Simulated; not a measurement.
## Cu3Sn at 35 GPa (stress–strain coefficients): relaxed-ion elastic tensor

Theory: DFT PBE, scalar-relativistic, plane waves, PAW. Plane waves to 420 eV; Γ-centred k mesh 12×12×12; Fermi-Dirac smearing of 0.15 eV. No spin polarisation.

The cell, relaxed at 35 GPa:
```
CELL_PARAMETERS angstrom
0.00000 2.88903 2.88903
2.88903 0.00000 2.88903
2.88903 2.88903 0.00000
ATOMIC_POSITIONS crystal
Cu 0.50000 0.50000 0.50000
Cu 0.75000 0.75000 0.75000
Cu 0.25000 0.25000 0.25000
Sn 0.00000 0.00000 0.00000
```

In a metal, frequencies and elastic constants depend on the k mesh and the smearing, soft modes and shear constants most. Other phases may be more stable at this pressure.

Q: Give the relaxed-ion elastic constants (GPa, Voigt order xx yy zz yz xz xy, on the axes of the cell above).

A:
```
269.3 267.0 267.0   0.0   0.0   0.0
267.0 269.3 267.0   0.0   0.0   0.0
267.0 267.0 269.3   0.0   0.0   0.0
  0.0   0.0   0.0 130.8   0.0   0.0
  0.0   0.0   0.0   0.0 130.8   0.0
  0.0   0.0   0.0   0.0   0.0 130.8
```

Q: Is the crystal stable against homogeneous strain?

A: Too close to call: the least eigenvalue is 2.3 GPa, within what the k mesh leaves open in a metal.

Whether Cu3Sn exists in this form wasn't checked.

Cost: 1 run of about 4.8 core-minutes, on Arm Neoverse V1 (shared hosts).